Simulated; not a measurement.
An input and the part of its output that reports the observables at the nuclei.

The start is an entry of the Crystallography Open Database (COD).

```yaml
crystal:
  lattice:
    - [8.13, 0.0, 0.0]
    - [0.0, 5.16, 0.0]
    - [0.0, 0.0, 9.54]
  atoms:
    - { symbol: Sr, position: [0.847, 0.25, 0.077] }
    - { symbol: Sr, position: [0.653, 0.75, 0.577] }
    - { symbol: Sr, position: [0.347, 0.25, 0.423] }
    - { symbol: Sr, position: [0.153, 0.75, 0.923] }
    - { symbol: Sr, position: [0.981, 0.25, 0.675] }
    - { symbol: Sr, position: [0.519, 0.75, 0.175] }
    - { symbol: Sr, position: [0.481, 0.25, 0.825] }
    - { symbol: Sr, position: [0.019, 0.75, 0.325] }
    - { symbol: Si, position: [0.246, 0.25, 0.103] }
    - { symbol: Si, position: [0.254, 0.75, 0.603] }
    - { symbol: Si, position: [0.746, 0.25, 0.397] }
    - { symbol: Si, position: [0.754, 0.75, 0.897] }
kpoints:
  mp_grid: { grid: [4, 6, 3] }
scf:
  occupations: { method: fermi_dirac, width: 0.02 }
hamiltonian:
  xc: pbe
  pseudopotentials: { kind: paw }
output:
  forces: true
  stress: true
  populations: true
  efg: { quadrupole_moments_barn: { Sr: 0.305 }, contact_densities: true }
  write_density: true
  write_potential: true
  elf: true
  volumetric_format: npy
relax:
  f_tol: 0.02
  max_steps: 60
```

```sh
dft run input.yaml --threads 1 --pin off --max-ram 2560MiB --backend cpu --events-out ev --progress --plain --runs-dir out
```

The run relaxes the ions first, and the block belongs to the relaxed positions.

Of the output, the block on the nuclei alone is shown; the set-up, the SCF iterations, energies, forces and stress are cut. One atom of each set with nearly equal values is shown.

```
--- PAW observables at the nuclei: V_zz in 10²¹ V/m², potentials from the cell's mean, atoms counted from 1 ---
  atom   1  Sr V_zz =    +2.766792   η = 0.1906   by run symmetry: allowed   C_q = +20.4047 MHz
            electrostatic potential = -5506.958443 V   contact ρ = 401077.011615 e/Å³
  atom   5  Sr V_zz =    +2.280069   η = 0.5381   by run symmetry: allowed   C_q = +16.8152 MHz
            electrostatic potential = -5506.387908 V   contact ρ = 401075.048008 e/Å³
  atom   9  Si V_zz =    +0.309522   η = 0.3181   by run symmetry: allowed
            electrostatic potential = -1359.703133 V   contact ρ = 12813.684978 e/Å³
```

The relaxation (3 steps) took 1.8 min of wall time (1.8 min of CPU time) and 0.89 GiB at its peak, on 1 thread of Intel Xeon Platinum 8259CL CPU @ 2.50GHz (Skylake/Cascade Lake) (x86_64; 44 cores open to the job, memory cap 2.5 GiB, no GPU), a shared host with a load of 0.5 a core.

Without spin–orbit coupling (the program notes it for Sr) the gradients can shift by some per cent, and by up to a factor of two, as the program warns. With a gap of 0.4 eV on this mesh, small gradients can still move by 0.1 × 10²¹ V/m² or more as the k-mesh gets denser.
